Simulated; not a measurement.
**MgAu: enthalpy under pressure, worked through**

These are results of DFT r2SCAN, scalar-relativistic, plane waves, PAW, not measurements. Run with 500 eV cutoff, 14×14×14 k-mesh, Gaussian smearing of 0.10 eV, no spin polarisation.

The relaxed crystal:

```
Mg Au
1.0
     3.27154    0.00000    0.00000
     0.00000    3.27154    0.00000
     0.00000    0.00000    3.27154
Mg Au
1 1
Direct
  0.50000 0.50000 0.50000
  0.00000 0.00000 0.00000
```

Cell and atoms were relaxed at each target pressure within the start's symmetry (Pm-3m), at zero temperature; other phases can be more stable under pressure. H = E + PV with P the target; E is the free energy at the smearing used, whose derivative the pressure is, per atom and counted from zero pressure.

Spin–orbit coupling is left out, which can shift energies with elements as heavy as these.

| P (GPa) | V (Å³/atom) | E − E0 (meV) | H − H0 (meV) |
| --- | --- | --- | --- |
| 0 | 17.508 | 0.0 | 0.0 |
| 1 | 17.334 | 0.5 | 108.7 |
| 4 | 16.828 | 8.1 | 428.3 |
| 12 | 15.812 | 57.4 | 1241.7 |
| 25 | 14.668 | 186.5 | 2475.2 |
| 50 | 13.254 | 508.3 | 4644.6 |
| 90 | 11.890 | 1089.5 | 7768.4 |

Question: Thermodynamics gives dH/dP = V along a relaxed path. Integrate V over P by the trapezoid rule and compare with the computed enthalpies.

Answer: With 1 eV/Å³ = 160.22 GPa, each step adds the mean volume times ΔP / 160.22:
```
P (GPa)  ∫V dP (meV) H − H0 (meV) difference (meV)
      1        108.7         108.7               0.1
      4        428.6         428.3               0.3
     12       1243.5        1241.7               1.8
     25       2480.0        2475.2               4.8
     50       4658.4        4644.6              13.8
     90       7797.1        7768.4              28.7
```

V(P) curves upward, so the trapezoid rule runs high; integrating a smooth curve through the same points (P as a polynomial of degree 4 in ln V) puts that excess at about 28.2 meV at 90 GPa, against the 28.7 meV found.

Question: At 90 GPa, how much of the enthalpy change is stored energy and how much is the PV term?

Answer: E rises by 1089 meV/atom and PV is 90 × 11.890 / 160.22 = 6679 meV/atom, so PV makes 86 % of ΔH. So between rival structures at high pressure a small difference in volume can outweigh the difference in energy: 1 % of this volume is worth 66.8 meV/atom at this pressure.

Question: What bulk modulus do the lowest pressures give?

Answer: From the pressures that the runs reached, -1.00 GPa (17.701 Å³) and 0.93 GPa (17.334 Å³), B = −ΔP/Δln V = 1.93 / 0.0209 = 92 GPa, a mean over that range.

Timing: 8 of the runs behind this (inputs of 2 atoms) took 18 to 40 s of wall time each (median 33 s), on one thread of Arm Neoverse V1. For example: r2SCAN cell relaxation, 36 s. Launch command: `dft run input.yaml --threads 1 --pin off --max-ram 2560MiB --backend cpu --events-out ev --progress --plain --runs-dir out`. The hosts were shared with other jobs. The program was a development build.
